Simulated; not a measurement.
The system is VO2.

```
V O
1.0
     2.93298    0.00000    0.00000
     1.13605    7.27144    0.00000
     1.28528   -0.00142    7.30289
V O
4 8
Direct
  0.33290 0.81887 0.48142
  0.82639 0.51852 0.81947
  0.17361 0.48148 0.18053
  0.66710 0.18113 0.51858
  0.21481 0.63417 0.94617
  0.82400 0.94611 0.36633
  0.78519 0.36583 0.05383
  0.17600 0.05389 0.63367
  0.13002 0.29622 0.38050
  0.51860 0.62102 0.29371
  0.48140 0.37898 0.70629
  0.86998 0.70378 0.61950
```

The cell comes from a database or a generator and needn't be the stable form of this composition.

```yaml
Program: an electronic-structure code
Task: relaxation of cell and atoms
Functional: PBE
Dispersion: D3(BJ)
Potentials_or_basis: built-in PAW
Cutoff: "420 eV (not typed: the program's choice for these potentials)"
k_mesh: 9 × 4 × 4
Occupations: fermi-dirac, width 0.05 eV
Spin: collinear spin, ferromagnetic start
Starting_moments: "[2.0, 2.0, 2.0, 2.0, 0.0, 0.0, 0.0, 0.0, 0.0, 0.0, 0.0, 0.0] μB"
```

At the start: volume 12.98 Å³/atom.

How do energy, volume and symmetry change on relaxing?

It ends after 12 steps and the volume is 11.84 Å³/atom (-8.8 %); space group I4/m (No. 87, to 0.05 Å); moment 4.00 μB per cell.

The path:
| step | energy change (eV) | largest force (eV/Å) | volume (Å³) |
| --- | --- | --- | --- |
| 1 | 0.0000 | 0.6827 | 155.75 |
| 2 | -0.3910 | 0.6482 | 148.80 |
| 3 | -0.6452 | 0.4990 | 140.34 |
| 4 | -0.6403 | 1.1714 | 142.56 |
| 5 | -0.6848 | 0.5854 | 142.67 |
| 6 | -0.7859 | 0.1504 | 143.81 |
| 7 | -0.8004 | 0.0322 | 142.87 |
| 8 | -0.8021 | 0.0177 | 142.58 |
| 9 | -0.8021 | 0.0051 | 142.61 |
| 10 | -0.7702 | 0.0045 | 142.61 |
| 11 | -0.7735 | 0.0052 | 142.04 |
| 12 | -0.7710 | 0.0051 | 142.04 |

Final structure:
```
V O
1.0
     2.83051    0.06386    0.03498
     1.25469    7.11315    0.01568
     1.32744    0.02874    7.09939
V O
4 8
Direct
  0.36308 0.81605 0.45785
  0.82093 0.54229 0.81609
  0.17907 0.45771 0.18391
  0.63692 0.18395 0.54215
  0.19958 0.64444 0.95654
  0.84405 0.95633 0.35559
  0.80042 0.35556 0.04346
  0.15595 0.04367 0.64441
  0.16167 0.29389 0.38285
  0.54453 0.61694 0.29407
  0.45547 0.38306 0.70593
  0.83833 0.70611 0.61715
```

Caveat: the plane-wave basis is chosen anew once the cell has moved, so the energies of steps on either side of that aren't comparable; the pressure holds a Pulay correction of +0.7 GPa for the finite cutoff.

Cost: the PBE+D3(BJ) cell relaxation behind this (12 atoms in its input) needed 11 min of wall time on 4 threads of Intel Xeon at 2.5 GHz (Skylake/Cascade Lake), with a peak memory of 1.3 GiB. Command: `dft run input.yaml --threads 4 --pin off --max-ram 11264MiB --backend cpu --events-out ev --progress --plain --runs-dir out`. The host was shared, so the time is rough. The program was a development build.
